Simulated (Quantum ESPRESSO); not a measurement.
## CaSi2 under changes of volume

One of the cells (22.449 Å³/atom); the others are scaled copies at fixed shape and fractional positions:

```xyz
3
Lattice="1.9191 1.1080 5.2785 -1.9191 1.1080 5.2785 0.0000 -2.2160 5.2785" Properties=species:S:1:pos:R:3 pbc="T T T"
Ca    0.0000    0.0000    0.0000
Si    0.0000    0.0000    3.1171
Si    0.0000    0.0000   12.7185
```

The cell is a database's computed one.

- Program: Quantum ESPRESSO 7.5
- Functional: PBE
- Potentials or basis: SSSP 1.3 efficiency PBE
- Cutoff: 748 eV
- Density cutoff: 5987 eV
- k mesh: 8 × 8 × 8
- Occupations: fermi-dirac, width 0.05 eV
- Spin: no spin polarisation

```csv
volume (Å³/atom),energy over the lowest point (meV/atom),pressure (GPa),largest force (eV/Å)
21.102,?,?,?
21.551,9.73,3.2,0.230
22.000,2.81,1.7,0.163
22.449,0.00,0.3,0.103
22.898,0.90,-1.0,0.047
23.347,5.14,-2.1,0.004
23.796,12.39,-3.1,0.050
```

Question: What does the run at 21.102 Å³/atom give?

Answer: Energy over the lowest point 21.22 meV/atom; pressure 5.0 GPa; largest force 0.303 eV/Å.

Worked out: A Birch-Murnaghan fit of order 3 (a polynomial in V^(-2/3)) to the other rows has its minimum at 22.56 Å³/atom with B0 = V·E''(V) = 65 GPa and B' = 4.2 at fixed shape and positions, which overstates the stiffness. It gives 21.22 meV/atom at 21.102 Å³/atom, against the run's 21.22, and -dE/dV = 5.0 GPa, against 5.0.

Energies are extrapolated to zero smearing.

Time and hardware: 7 timed runs behind this (PBE single point; inputs of 3 atoms) needed 1.8 to 2.1 min of wall time each (median 2.1 min), on one thread of Arm Neoverse V2. Launch command: `OMP_NUM_THREADS=1 pw.x -in pw.in > pw.out`. The hosts were shared with other jobs.
